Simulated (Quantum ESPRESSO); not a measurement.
The system is Li2S.

```
CELL_PARAMETERS angstrom
0.00000 2.84450 2.84450
2.84450 0.00000 2.84450
2.84450 2.84450 0.00000
ATOMIC_POSITIONS crystal
S 0.00000 0.00000 0.00000
Li 0.75000 0.75000 0.75000
Li 0.25000 0.25000 0.25000
```

| Item | Value |
| --- | --- |
| Program | Quantum ESPRESSO 7.5 |
| Task | phonons |
| Functional | PBEsol |
| Potentials or basis | PseudoDojo 0.4.1 SR PBEsol standard |
| Cutoff | 1007 eV |
| Density cutoff | 4027 eV |
| k mesh | 4 × 4 × 4, shifted |
| Occupations | fermi-dirac, width 0.05 eV |
| Spin | no spin polarisation |
| Mixing beta | 0.5 |
| Most SCF iterations | 120 |
| SCF threshold | 6e-10 Ry |

The cell and the atoms were relaxed first, to 15.06 Å³/atom (a = 3.998 Å, b = 3.998 Å, c = 3.998 Å, α = 60.00°, β = 60.00°, γ = 60.00°), and the response was taken there.

The first run showed a gap, so the response started from a second, tighter run with fixed occupations.

At L the frequencies are 140 140 259 343 345 345 357 357 424 cm⁻¹, at a pressure of 0.0 GPa.

**Question.** How do the modes respond when the cell is scaled evenly, at fixed shape?

**Answer.** The highest mode has a Grüneisen parameter of 0.96 and moves by +9.7 cm⁻¹ per GPa. None of the listed modes softens on compression. The pressures give a bulk modulus of about 42 GPa.

Frequencies at 99 % and 101 % of the volume (pressures 0.4 and -0.4 GPa), ions relaxed:
```
mode  99 % (cm⁻¹)  101 % (cm⁻¹)  Grüneisen parameter
   1        140.6         140.0                 0.21
   2        140.6         140.0                 0.21
   3        261.2         255.9                 1.02
   4        348.3         338.0                 1.50
   5        349.7         340.0                 1.40
   6        349.7         340.0                 1.40
   7        363.4         350.7                 1.77
   8        363.4         350.7                 1.77
   9        428.2         420.0                 0.96
```

Modes are matched by their order; those that don't vary smoothly over the three volumes are left out.

Caveat: the k mesh is coarse.

Run time: the PBEsol phonon run behind this needed 17 min on one thread of Arm Neoverse V1. The host was shared with other jobs, which can slow a run.
